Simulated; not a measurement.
# Au: the effect of functional

Au:

```
Au
1.0
     1.38250   -2.50376    0.00000
     1.38250    2.50376    0.00000
     0.00000    0.00000    4.79328
Au
2
Direct
  0.33467 0.66533 0.25000
  0.66533 0.33467 0.75000
```

This isn't the form of Au at room conditions, which is fcc.

The cell isn't the ideal one: volume scaled by 0.94.

Alike in all runs:

- Program: an electronic-structure code
- Task: single point
- Potentials or basis: all-electron LAPW, scalar-relativistic
- Basis error allowed: 0.001 eV/atom
- k mesh: 11 × 11 × 6
- Occupations: fermi-dirac, width 0.05 eV
- Spin: no spin polarisation

| functional | cutoff | pressure (GPa) |
| --- | --- | --- |
| LDA | 273 eV (chosen from the basis error) | 0.4 |
| PBEsol | 273 eV (chosen from the basis error) | ? |
| r2SCAN | 274 eV (chosen from the basis error) | 10.7 |

What does the run with functional PBEsol give?

Pressure 5.3 GPa.

Timing: 3 timed runs behind this (inputs of 2 atoms) took 1.9 to 2.1 min of wall time each, on one thread of Intel Xeon at 2.5 GHz (Skylake/Cascade Lake). The hosts were shared with other jobs. The program was a development build.
